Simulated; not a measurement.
Input of a run:

input.yaml

```yaml
crystal:
  lattice:
    - [2.34185, -1.7113, 0.0]
    - [2.34185, 1.7113, 0.0]
    - [-0.8500274268, 0.0, 5.0578693947]
  atoms:
    - { symbol: Cu, position: [0.5, 0.0, 0.5] }
    - { symbol: Cu, position: [0.0, 0.5, 0.0] }
    - { symbol: O, position: [0.4184, 0.5816, 0.75] }
    - { symbol: O, position: [0.5816, 0.4184, 0.25] }
hamiltonian:
  xc: pbe
  pseudopotentials: { kind: paw }
  hubbard: { sites: [{ species: Cu, l: d, u_eff: 4.5 }] }
kpoints:
  mp_grid: { grid: [10, 10, 5] }
  band_path:
    path:
      - [[0.0, 0.0, 0.0], [-0.5, -0.5, 0.0], [-0.5247847702, -0.5247847702, 0.3275098836], [-0.5, -0.5, 0.5], [-0.6335075857, -0.3664924143, 0.5]]
      - [[-0.3664924143, 0.3664924143, 0.5], [0.0, 0.0, 0.5], [-0.4752152298, -0.4752152298, 0.6724901164]]
      - [[-0.5, -0.5, 0.0], [-0.612731633, -0.387268367, 0.0]]
      - [[-0.387268367, 0.387268367, 0.0], [0.0, 0.0, 0.0], [-0.5, 0.0, 0.0]]
      - [[-0.5, 0.0, 0.5], [0.0, 0.0, 0.0]]
    npoints: 14
scf:
  occupations: { method: fermi_dirac, width: 0.05 }
  n_extra_bands: 10
output:
  forces: true
  stress: true
  eigenvalues: true
  fatbands: false
  write_density: true
  write_potential: true
  elf: true
  volumetric_format: npy
```

Potentials or basis: built-in PAW.

Command:

```bash
$ dft run input.yaml --threads 2 --pin off --max-ram 5120MiB --backend cpu --events-out ev --progress --plain --runs-dir out
```

Q: What does it give for the band gap on the k mesh?

A: None (metal or under the smearing width).

Q: What does it give for the largest force?

A: 0.150 eV/Å.

Q: What does it give for the pressure?

A: 7.9 GPa.

Forces on the atoms (eV/Å):
```
Cu   0.000  0.000  0.000
Cu   0.000  0.000  0.000
O    0.000 -0.150  0.000
O    0.000  0.150  0.000
```

Caveat: the pressure holds a Pulay correction of +0.7 GPa for the finite cutoff; the run has no spin polarisation; U without spin polarisation on a metal has little footing.

Run time: the PBE+U band structure behind this (4 atoms in its input) needed 11 s of wall time on 2 threads of Arm Neoverse V1, with a peak memory of 0.53 GiB. The host was shared with other jobs. The program was a development build.
